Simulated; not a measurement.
## RuB₂: strain energy, fitted

RuB₂, Pmmn, a = 2.852 Å, b = 4.623 Å, c = 4.023 Å. The structure is a COD entry; whether it is the stable form wasn't checked. The program: PBEsol, PAW, 420 eV, Γ-centred 12×8×10 mesh on 6 atoms, Gaussian smearing 0.10 eV; no spin polarisation. Series: uniaxial strain along a, with b, c and atoms relaxed; x is the strain in per cent. y is the free energy over the unstrained cell, V0 = 8.841 Å³/atom.

| x (%) | y (meV/atom) |
| --- | --- |
| -4.5 | 24.90 |
| -3.0 | ? |
| -1.5 | 2.48 |
| 0.0 | 0.00 |
| 1.5 | 2.28 |
| 3.0 | 8.65 |
| 4.5 | 18.52 |

Task: Fit y = c2 x² + c3 x³ to the other rows, turn c2 into a modulus, and predict the missing energy.

Result: Least squares on the rows shown. y = 1.0714 x² − 0.035074 x³. In eV per unit strain² c2 is 10.71; this is Young's modulus along the axis (E = ½ Y V0 ε²): 2 × 10.71 × 160.2 / (8.841) = 388 GPa. At x = -3.0 the fit asked for gives 10.59 meV/atom. The run gave 10.49 meV/atom, so the fit is 0.10 meV/atom too high, a small miss on the scale of the series.

Timing: 7 of the runs behind this (inputs of 6 atoms) needed 8.7 s to 2.1 min of wall time each (median 90 s), on one thread of Arm Neoverse V2 or Intel Xeon Platinum 8488C (Sapphire Rapids). The hosts were shared with other jobs. The program was a development build.
